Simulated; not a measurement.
**HgF2: 201Hg nuclear quadrupole resonance**

Cell: a Materials Project structure (computed, not necessarily an observed phase).

```cif
data_HgF2
_symmetry_space_group_name_H-M 'Pnma'
_symmetry_Int_Tables_number 62
_cell_length_a 5.9861
_cell_length_b 3.6620
_cell_length_c 7.1511
_cell_angle_alpha 90.000
_cell_angle_beta 90.000
_cell_angle_gamma 90.000
loop_
_atom_site_label
_atom_site_type_symbol
_atom_site_symmetry_multiplicity
_atom_site_Wyckoff_symbol
_atom_site_fract_x
_atom_site_fract_y
_atom_site_fract_z
Hg Hg 4 c 0.7564 0.2500 0.8889
F5 F 4 c 0.3584 0.2500 0.9227
F9 F 4 c 0.9817 0.2500 0.1660
```

One atom of each set is listed.

All values are calculated (DFT, r2SCAN, plane waves and PAW (field gradients read without the response of the frozen cores, which leaves them typically 4 to 6 % off), scalar-relativistic, 500 eV cutoff, Γ-centred 4×6×3 k-points, Fermi–Dirac smearing 0.02 eV), not measured.

201Hg: I = 3/2, Q = 387.0 mb (year-2017 value). Static lattice, zero field.

Task: At which frequencies do the 201Hg NQR lines lie?

Result: For I = 3/2 there is one line, ν = (|C_Q|/2)(1 + η²/3)^½.

| site | atoms | V_zz (10²¹ V/m²) | C_Q (MHz) | η | line frequencies (MHz) |
| --- | --- | --- | --- | --- | --- |
| Hg | 4 | -6.10 | -57.1 | 0.51 | 29.8 |

Spin–orbit coupling is left out, which by the program's warning shifts gradients at and beside heavy atoms such as Hg by some per cent, and by up to a factor of two.

The run took 23 s of wall time (23 s of CPU time) and 0.85 GiB at its peak, on 1 thread of Intel Xeon 6975P-C (Granite Rapids) (x86_64; 16 cores open to the job, memory cap 3.0 GiB, no GPU), a shared host with a load of 0.4 a core.
